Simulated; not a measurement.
17O NMR of the central transition in Sr2Bi2Se3O2

Cell: a structure deposited in the COD, ions relaxed with PBE at fixed cell.

Space group C2/m (No. 12); a = 13.4373, b = 4.0848, c = 9.4995 Å, β = 122.86°.

| site | Wyckoff | site symmetry | x | y | z |
| --- | --- | --- | --- | --- | --- |
| Sr | 4i | m | 0.1068 | 0.0000 | 0.8979 |
| Bi | 4i | m | 0.3087 | 0.0000 | 0.3666 |
| Se9 | 2c | 2/m | 0.0000 | 0.0000 | 0.5000 |
| Se11 | 4i | m | 0.3743 | 0.0000 | 0.7825 |
| O | 4i | m | 0.6875 | 0.0000 | 0.8527 |

One atom of each set is listed; the run and its k-mesh use a cell of 18 atoms with edges of 9.50, 4.08, 13.44 Å.

Method: Kohn–Sham DFT, PBE, plane waves and PAW, scalar-relativistic, 420 eV cutoff, Γ-centred 3×6×2 k-points, Fermi–Dirac smearing 0.02 eV.

17O has I = 5/2 and Q = -25.58 mb (Pyykkö 2018); at 35.2 T its Larmor frequency is ν₀ = 203.3 MHz. Only the quadrupole interaction is simulated: positions count from each site's isotropic chemical shift, and J coupling is left out, as are shift anisotropy and dipolar coupling, which fast spinning averages.

Simulated pattern of one O site (fast magic-angle spinning, Gaussian broadening 0.09 kHz):

```
offset (kHz)  height
      -1.937       0
      -1.860       3
      -1.784       6
      -1.707       6
      -1.630       6
      -1.554       6
      -1.477       7
      -1.401       7
      -1.324       7
      -1.248      15
      -1.171      70
      -1.095      74
      -1.018      53
      -0.941      46
      -0.865      43
      -0.788      42
      -0.712      43
      -0.635      44
      -0.559      47
      -0.482      53
      -0.406      66
      -0.329     100
      -0.252      73
      -0.176       5
```

Question: Which |C_Q| and η does the pattern imply?

Answer: The pattern spans 1.61 kHz before broadening and its centre of gravity is at -0.749 kHz, which fixes P_Q; the places of the horns and steps fix η. That gives P_Q = 5.04 MHz, |C_Q| = 5.04 MHz and η = 0.01. The sign of C_Q can't be read from the pattern.

At O V_zz points along its shortest bond, to Bi (within 2°).

Without spin–orbit coupling the gradients at and beside Bi can be off by some per cent, at some sites by more.

The run behind this (18 atoms in its input) took 77 s of wall time on one thread of AMD EPYC 9B45 (Zen 5). The command was `dft run input.yaml --threads 1 --pin off --max-ram 3072MiB --backend cpu --events-out ev --progress --plain --runs-dir out`. The host was shared, so the time is rough. The program was a development build.
